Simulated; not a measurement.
SnO: the effect of functional

Crystal: SnO.

```xyz
4
Lattice="3.7881 0.0000 0.0000 0.0000 3.7881 0.0000 0.0000 0.0000 4.8541" Properties=species:S:1:pos:R:3 pbc="T T T"
Sn    1.8940    0.0000    3.7116
Sn    0.0000    1.8940    1.1425
O     0.0000    0.0000    0.0000
O     1.8940    1.8940    0.0000
```

The cell is a database's computed one.

The cell isn't the ideal one: volume scaled by 0.98.

Alike in all runs:

| Item | Value |
| --- | --- |
| Program | unnamed code |
| Task | single point |
| Potentials or basis | all-electron LAPW, scalar-relativistic |
| Cutoff | 323 eV (chosen from the basis error) |
| Basis error allowed | 0.002 eV/atom |
| k mesh | 7 × 7 × 6 |
| Occupations | fermi-dirac, width 0.05 eV |
| Spin | no spin polarisation |

```csv
functional,gap on the mesh (eV),pressure (GPa),largest force (eV/Å)
LDA,0.39,-1.4,0.04
PBEsol,0.28,1.4,0.36
r2SCAN,?,?,?
```

What does the run with functional r2SCAN give?

gap on the mesh 0.41 eV; pressure 1.6 GPa; largest force 0.16 eV/Å.

Caveats: spin-orbit coupling is left out, which moves the levels of the heavy elements; an odd mesh through Γ misses points on the zone boundary, where band edges often lie.

Wall time of the runs with 4 atoms in the input: PBEsol single point, 15 s on 2 threads of Intel Xeon Platinum 8375C (Ice Lake); LDA single point, 20 s on 2 threads of AMD EPYC 7R43 (Zen 3); r2SCAN single point, 22 s on 2 threads of AMD EPYC 7R43 (Zen 3). This isn't a like-for-like benchmark. The hosts were shared, so the times are rough. The program was a development build.
